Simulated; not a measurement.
RbCl, one cell by several methods

```
Rb Cl
1.0
     3.74200    0.00000    0.00000
     0.00000    3.74200    0.00000
     0.00000    0.00000    3.74200
Rb Cl
1 1
Direct
  0.00000 0.00000 0.00000
  0.50000 0.50000 0.50000
```

Atom numbers follow the list: Rb1, Cl2.

The cell is COD entry 1011313, as deposited and not checked against the literature; nothing was relaxed.

Methods: DFT, LDA, PAW with the program's default frozen-core files, scalar-relativistic; DFT, LDA, all-electron PAW with datasets made for the crystal, scalar-relativistic; DFT, LDA, all-electron LAPW, scalar-relativistic.

For PAW: a Γ-centred 7×7×7 k mesh, Fermi–Dirac smearing of 0.02 eV, cutoff 420 eV, no spin polarisation; the PAW files were made with PBE, and the program remakes their frozen cores for this functional. The crystal-made all-electron datasets (AE datasets) take a cutoff of 240 eV at this cell. LAPW targets a basis error of 0.25 meV/atom. The runs share mesh, smearing and spin set-up. Plane-wave (PAW) pressures include the program's estimate of the Pulay term.

Stress and pressure are positive in compression.

Levels count from the top of the valence band.

```csv
quantity,PAW,AE datasets,LAPW
pressure (GPa),1.00,1.01,1.01
band gap (eV),5.295,5.296,5.297
highest filled level at R (eV),-1.663,-1.663,-1.663
lowest empty level at R (eV),10.053,10.053,10.053
highest filled level at X (eV),-0.290,-0.290,-0.290
lowest empty level at X (eV),7.367,7.367,7.367
highest filled level at M (eV),0.000,0.000,0.000
lowest empty level at M (eV),5.970,5.970,5.970
```

PAW's pressure differs from the LAPW value by about 0.01 GPa or less.

Time and hardware: 3 timed runs behind this (inputs of 2 atoms) needed 6.2 to 12 s of wall time each, on one thread of Intel Xeon Platinum 8375C (Ice Lake). Launch command: `dft run input.yaml --threads 1 --pin off --max-ram 3072MiB --backend cpu --events-out ev --progress --plain --runs-dir out`. The hosts were shared, so the times are rough. The program was a development build.
